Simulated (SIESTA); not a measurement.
HgS:

```xyz
2
Lattice="0.0000 2.7908 2.7908 2.7908 0.0000 2.7908 2.7908 2.7908 0.0000" Properties=species:S:1:pos:R:3 pbc="T T T"
Hg    0.0000    0.0000    0.0000
S     2.7908    2.7908    2.7908
```

Measurements of this composition are mostly on another form, of space group No. 152.

| Quantity | Value |
| --- | --- |
| Program | SIESTA 5.4.2 |
| Task | relaxation of cell and atoms |
| Functional | PBEsol |
| Potentials or basis | PseudoDojo 0.4 standard (PBEsol files) |
| Basis | DZP (energy shift 0.003 Ry; two zetas on semicore shells) |
| Grid cutoff | 800 Ry |
| Energy shift | 0.003 Ry |
| k mesh | 6 × 6 × 6 |
| Occupations | fermi-dirac, width 0.05 eV |
| Spin | no spin polarisation |

At the start: pressure -4.5 GPa; volume 21.74 Å³/atom.

**Question.** Where does the relaxation end?

**Answer.** Over 6 steps the energy falls by 18.1 meV/atom and the volume is 20.49 Å³/atom (-5.7 %); space group Fm-3m (No. 225, to 0.05 Å).

Step by step:
```tsv
step	energy change (eV)	largest force (eV/Å)	pressure (GPa)	volume (Å³)
1	0.0000	0.0000	-4.47	43.47
2	-0.0035	0.0000	-4.27	43.34
3	-0.0358	0.0000	0.47	40.76
4	-0.0362	0.0000	-0.20	41.07
5	-0.0362	0.0000	0.08	40.94
6	-0.0362	0.0000	-0.02	40.99
```

Final structure:
```cif
data_structure
_symmetry_space_group_name_H-M 'P 1'
_symmetry_Int_Tables_number 1
_cell_length_a 3.8701
_cell_length_b 3.8701
_cell_length_c 3.8701
_cell_angle_alpha 60.000
_cell_angle_beta 60.000
_cell_angle_gamma 60.000
_cell_volume 40.99
loop_
_atom_site_label
_atom_site_type_symbol
_atom_site_fract_x
_atom_site_fract_y
_atom_site_fract_z
_atom_site_occupancy
Hg1 Hg 0.00000 0.00000 0.00000 1
S1 S 0.50000 0.50000 0.50000 1
```

Caveat: short orbitals over semicore shells can move pressures by several GPa; the basis of atomic orbitals isn't converged, which shifts pressures, moduli and gaps.

Cost: the PBEsol cell relaxation behind this (2 atoms in its input) needed 94 s on one thread of Intel Xeon 6975P-C (Granite Rapids). Launch command: `siesta < HgS.fdf > HgS.out 2>&1`. The host was shared with other jobs.
